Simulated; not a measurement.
MgCO₃, a database entry at a rescaled volume

```
CELL_PARAMETERS angstrom
2.30240 1.32929 5.01279
-2.30240 1.32929 5.01279
0.00000 -2.65858 5.01279
ATOMIC_POSITIONS crystal
Mg 0.00000 0.00000 0.00000
Mg 0.50000 0.50000 0.50000
C 0.25000 0.25000 0.25000
C 0.75000 0.75000 0.75000
O 0.52640 0.97360 0.25000
O 0.25000 0.52640 0.97360
O 0.97360 0.25000 0.52640
O 0.47360 0.02640 0.75000
O 0.75000 0.47360 0.02640
O 0.02640 0.75000 0.47360
```

Method: r2SCAN, no spin polarisation; PAW, plane waves to 500 eV, 7×7×7 Γ-centred mesh, fermi-dirac occupations (width 0.1 eV), atoms fixed.

Metal or insulator? Give the gap.

The gap is 5.89 eV, indirect (the least direct gap found is 6.57 eV).

What is the formation energy?

-2.21 eV an atom against the elements' usual phases (free molecules for gases, crystals otherwise, with no correction for O₂ or N₂), so it is bound against them; other compounds may still compete. Relaxing would lower it.

Is the cell too large or too small?

The pressure is 4.0 GPa (compression positive), so with the atoms held at these fractions the cell would first expand. The principal stresses -0.6, 6.3, 6.3 GPa differ, so its shape would change too.

Where is the largest force?

The largest is on O6 (and as large on other atoms): 0.78 eV/Å, components (-0.39, 0.68, 0.00). It makes 180° with the line to a nearest neighbour, C3 at 1.27 Å, pointing away from it.

Give the Bader charges.

Bader charges in e: Mg +1.78, C +2.44, O -1.41. In the mean C gives up most and O takes most.

Origin: a database entry at a rescaled volume.

Cost: 120 s on 1 thread of Arm Neoverse V1, with other jobs on the host, peak memory 0.83 GiB (start from a saved density). The time holds forces, stress, Bader, DOS, bands, ELF.
